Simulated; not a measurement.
Reading a calculation: rocksalt-structured CsCl

**What was measured.** A cell as deposited of cubic CsCl (space group Fm-3m), temperature not stated, from the Crystallography Open Database (1963), has a = 7.020 Å and 43.24 Å³/atom.

The computed numbers are results of r²SCAN, scalar-relativistic (no spin polarisation) in a plane-wave PAW code at 500 eV, 6×6×6 k-mesh, Gaussian smearing of 0.05 eV; PAW files: the program's generated set soft_2.

The start was a prototype's sites filled with these elements; the Crystallography Open Database holds the compound in this structure.

The relaxed structure (symmetry read at 0.01 Å). The structure is cubic, space group Fm-3m (No. 225). The conventional cell has a = 7.006 Å, b = 7.006 Å, c = 7.006 Å, α = 90.00°, β = 90.00°, γ = 90.00°. Cs (site symmetry m-3m) has 6 Cl at 3.50 Å as nearest neighbours. Around Cl (site symmetry m-3m) lie 6 Cs at 3.50 Å. (Neighbours are counted to 15 % beyond the shortest distance.)

Results at this level of theory:

* Volume: 42.98 Å³/atom
* Band gap: 5.48 eV
* Smallest direct gap: 5.51 eV
* Bader charges: Cs 0.86; Cl -0.86 e
* Formation energy from the elements (0 K, uncorrected): -2.25 eV/atom
* Bulk modulus (Birch–Murnaghan): 14.3 GPa
* Pressure derivative B0′: 5.2
* Shear modulus (Hill): 6.2 GPa
* Young's modulus: 16.1 GPa
* Poisson's ratio: 0.31
* Elastically stable: yes

Formal charges Cs⁺, Cl⁻ balance and leave closed shells on every ion, so a band insulator is expected, and the gap is 5.48 eV.

Question: What fixes the bond lengths?

Answer: Shannon's ionic radii give a check on the bond lengths: Cs⁺ with 6 neighbours 1.67 Å + Cl⁻ 1.81 Å = 3.48 Å against a computed mean of 3.50 Å. Sums and bonds agree within 3 %, so ion sizes set the bond lengths.

Bader charges against formal ones: Cs +0.86 (+1), Cl −0.86 (−1). The cations give up 86 % of the formal charge; Bader charges stay under formal ones because the anions' density reaches into the cations' basins, though a share this high marks a strongly ionic bond.

Question: How stiff is it, in energy terms?

Answer: B0·V0 = 14.3 GPa × 43.00 Å³ = 3.83 eV/atom sets the scale: near the minimum ΔE ≈ ½ B0 V0 x², with x = V/V0 − 1, and a pressure of 0.14 GPa squeezes the volume by about 1 %. At the ends of the curve: x = −4.0 % predicts 3.1 meV/atom and the run gives 3.4; x = +7.0 % predicts 9.3 meV/atom and the run gives 8.1. Compression costs more and expansion less than the parabola says, since the crystal stiffens as it shrinks; B0′ measures that.

Question: Which Debye temperature follows from the elastic moduli?

Answer: K = 14.3 GPa and G = 6.2 GPa (Hill). With a density of 3.252 g/cm³ (mean mass 84.2 u, 42.98 Å³/atom), K = 14.30 and G = 6.15 GPa from the unrounded constants, v_l = √((K + 4G/3)/ρ) = 2630 m/s and v_t = √(G/ρ) = 1380 m/s. The mean [(1/v_l³ + 2/v_t³)/3]^(−1/3) is 1540 m/s, and θ_D = (ħ/k_B)(6π²/V)^(1/3) v_m ≈ 131 K, with V the volume an atom.

**Comparison.** The computed cell (7.006 Å, 42.98 Å³/atom) differs from the database's by −0.6 % in volume, about −0.2 % in length. The static lattice lacks zero-point motion and thermal expansion, roughly 2.0 to 5.1 % in volume at 300 K (room temperature assumed) by Grüneisen's rule, γ·3k_BT/(B0·V0) with γ of 1 to 2.5; that can cover the miss.

Kohn–Sham gaps of semilocal functionals lie under measured ones, often by a third or more. Scalar-relativistic only: spin–orbit splittings of the heavy atoms' levels are missing.

Wall times with 2 atoms in the input, where recorded: r2SCAN single point (6 runs), 1.8 to 9.7 s each; r2SCAN elastic-constant run, 17 s. They ran on 2 threads of Arm Neoverse V2. Launch command: `dft run input.yaml --threads 2 --pin off --max-ram 2662MiB --backend cpu --events-out ev --progress --plain --runs-dir out`. This isn't a like-for-like benchmark. The hosts were shared with other jobs. The program was a development build.
